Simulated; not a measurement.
The system is La3AlN.

```
La Al N
1.0
     5.09752    0.00000    0.00000
     0.00000    5.09752    0.00000
     0.00000    0.00000    5.09752
La Al N
3 1 1
Direct
  0.50000 0.00000 0.50000
  0.00000 0.50000 0.50000
  0.50000 0.50000 0.00000
  0.00000 0.00000 0.00000
  0.50000 0.50000 0.50000
```

The cell comes from a database or a generator and needn't be the stable form of this composition.

Base run:

| Quantity | Value |
| --- | --- |
| Program | unnamed code |
| Functional | PBEsol |
| Potentials or basis | built-in PAW |
| Cutoff | 420 eV (not typed: the program's choice for these potentials) |
| k mesh | 5 × 5 × 5 |
| Occupations | fermi-dirac, width 0.05 eV |
| Spin | no spin polarisation |

Its results: band gap on the k mesh none (metal or under the smearing width); pressure -2.6 GPa.

**Question.** The run is repeated on the same cell with these changes: functional from PBEsol to r2SCAN; cutoff from 420 eV (not typed: the program's choice for these potentials) to 500 eV (not typed: the program's choice for these potentials). What comes out?

**Answer.** Band gap on the k mesh none (metal or under the smearing width); pressure 0.2 GPa.

Caveats: spin-orbit coupling is left out, which moves the levels of the heavy elements; the PAW data sets come from PBE, with cores solved anew for the run's functional, which leaves a small shift of forces and pressure; the magnetic or orbital state may not be the lowest (some runs).

Wall times with 5 atoms in the input: PBEsol band structure, 8 s; r2SCAN band structure, 17 s. They ran on 2 threads of Arm Neoverse V1. Launch command: `dft run input.yaml --threads 2 --pin off --max-ram 5632MiB --backend cpu --events-out ev --progress --plain --runs-dir out`. This isn't a like-for-like benchmark. The hosts were shared, and the program was a development build.
